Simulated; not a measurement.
A short bond in ZnPt

```
Zn Pt
1.0
     2.85086    0.00000    0.00000
     0.00000    2.85086    0.00000
     0.00000    0.00000    3.49456
Zn Pt
1 1
Direct
  0.50000 0.50000 0.50000
  0.00000 0.00000 0.00000
```

The cell is Materials Project entry mp-894, used as a structure alone.

Its shortest bond, of 2.668 Å between atom 1 (Zn) and the nearest image of atom 2 (Pt), is scaled by moving both atoms along it, with the cell held. The force apart is half the difference of the two atoms' forces along the bond; it holds the pull and push of their other neighbours too.

Level of theory: DFT with PBE, scalar-relativistic, in the program; a Γ-centred 11×11×9 k mesh, Fermi–Dirac smearing of 0.05 eV, no spin polarisation. LAPW: all electrons, basis error target 1 meV/atom; PAW: frozen-core files, cutoff 420 eV; norm-conserving: pseudopotentials, cutoff 1143 eV.

Energies are extrapolated to zero smearing and count from the unscaled cell; pressure is positive in compression; gaps take the mesh and a band path. No temperature or zero-point motion is included.

Spin–orbit coupling is left out, which matters for the heavy atoms.

```csv
bond (Å),force apart (eV/Å),P LAPW (GPa),ΔE LAPW (eV/atom),P PAW − LAPW (GPa),ΔE PAW − LAPW (meV/atom),force PAW − LAPW (eV/Å)
2.668,0.00,5.14,0.000,-0.02,0.0,0.000
2.348,?,13.54,0.174,-0.01,0.0,0.000
2.027,10.29,46.5,1.069,0.10,0.8,0.027
```

Task: What belongs in the row "2.348", column "force apart (eV/Å)"?

Result: 2.50.

Task: At the last bond length, how far does norm-conserving lie from LAPW in pressure and in the largest force component?

Result: norm-conserving: +0.32 GPa, 0.037 eV/Å, on a LAPW pressure of 46.5 GPa.

Task: How do the Löwdin populations by LAPW change from the unscaled cell to the last row, on the two atoms of the bond?

Result: Pt2 5d 9.29 → 9.34 electrons an atom. These are projections on the shells that the free atoms fill; 0.50 e a cell lies outside them at the start and 0.45 e at the end.

Timing: 7 timed runs behind this (inputs of 2 atoms) needed 6.4 s to 8.5 min of wall time each (median 44 s), on one thread of Arm Neoverse V1. Launch command: `dft run input.yaml --threads 1 --pin off --max-ram 2048MiB --backend cpu --events-out ev --progress --plain --runs-dir out`. The hosts were shared with other jobs. The program was a development build.
